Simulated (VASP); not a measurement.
# AgI: density of states

AgI, F-43m (no. 216), 2 atoms in the cell. PBEsol; PAW potentials I, Ag (PBE set).

## Input

INCAR.step1:
```
  GGA = PS
  ISMEAR = 0
  SIGMA = 0.03
  LWAVE = False
  LCHARG = True
  NBANDS = 25
  PREC = Accurate
  LASPH = True
  LREAL = False
  ALGO = Normal
  EDIFF = 1E-6
  NELM = 120
  GGA_COMPAT = False
  ENCUT = 500
  EFERMI = MIDGAP
  LMAXMIX = 4
```

INCAR.step2, as INCAR.step1 but for:
```
- ISMEAR = 0
- SIGMA = 0.03
- LCHARG = True
+ ISMEAR = -5
+ LCHARG = False
+ NEDOS = 4001
+ LORBIT = 11
+ EMIN = -13.2798
+ EMAX = 11.7202
+ ICHARG = 11
```

KPOINTS.step1:
```
k-points
0
Gamma
  6 6 6
```

KPOINTS.step2:
```
Automatic mesh
0
Gamma
  22 22 22
  0 0 0
```

POSCAR:
```
AgI
1.0
    0.0000000000      3.2365000000      3.2365000000
    3.2365000000      0.0000000000      3.2365000000
    3.2365000000      3.2365000000      0.0000000000
I Ag
1 1
Direct
    0.7500000000      0.7500000000      0.7500000000
    0.0000000000      0.0000000000      0.0000000000
```

Commands (each step's output is kept before the next begins):
```
cat potpaw_PBE.64/I/POTCAR potpaw_PBE.64/Ag/POTCAR > POTCAR
cp INCAR.step1 INCAR
cp KPOINTS.step1 KPOINTS
mpirun -np 1 vasp_std > vasp.out
cp INCAR.step2 INCAR
cp KPOINTS.step2 KPOINTS
mpirun -np 1 vasp_std > vasp.out
```

## Result

- Gap on the mesh (eV): 1.201
- Fermi level (eV): 3.720

Limits: Spin-orbit coupling is off, though it shifts bands of the heavy elements by a tenth of an eV to more than one.

VASP 6.6.1 took 136 s on 1 core (Intel Xeon 6975P-C (Granite Rapids)), a shared host.
